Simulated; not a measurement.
**Calculated coordination and ⁸⁷Rb quadrupole coupling for Rb2CdI4**

Cell: a Materials Project structure (computed, not necessarily an observed phase).

Space group P2_1/m (No. 11); a = 8.2156, b = 8.4103, c = 10.1595 Å, β = 108.40°.

```csv
site,Wyckoff,site symmetry,x,y,z
Rb1,2e,m,0.2164,0.2500,0.5523
Rb3,2e,m,0.2567,0.2500,0.0662
Cd,2e,m,0.7755,0.2500,0.6998
I7,2e,m,0.5895,0.2500,0.4166
I9,4f,1,0.9930,0.0071,0.2390
I13,2e,m,0.5779,0.2500,0.8788
```

One atom of each set is listed.

Computed with an electronic-structure code: DFT, PBE, plane waves and PAW (field gradients read without the response of the frozen cores, which leaves them typically 4 to 6 % off), scalar-relativistic, 420 eV cutoff, Γ-centred 4×4×3 k-points, Fermi–Dirac smearing 0.02 eV.

Q(⁸⁷Rb) = 133.5 mb.

**Question.** Order the Rb environments from the weakest to the strongest quadrupole coupling.
A. Rb3: 8 I at 3.71–4.40 Å
B. Rb1: 6 I at 3.69–3.80 Å

**Answer.** A (3.02 MHz, η = 0.12), B (4.94 MHz, η = 0.64).

Like point charges on the first shell alone (each adding as 1/d³) would give the same order.

Without spin–orbit coupling the gradients at and beside I can be off by some per cent, at some sites by more.

Run time: the run behind this (14 atoms in its input) took 1.7 min on one thread of Intel Xeon Platinum 8375C (Ice Lake), with a peak memory of 1.6 GiB. Command: `dft run input.yaml --threads 1 --pin off --max-ram 3072MiB --backend cpu --events-out ev --progress --plain --runs-dir out`. The host was shared, so the time is rough. The program was a development build.
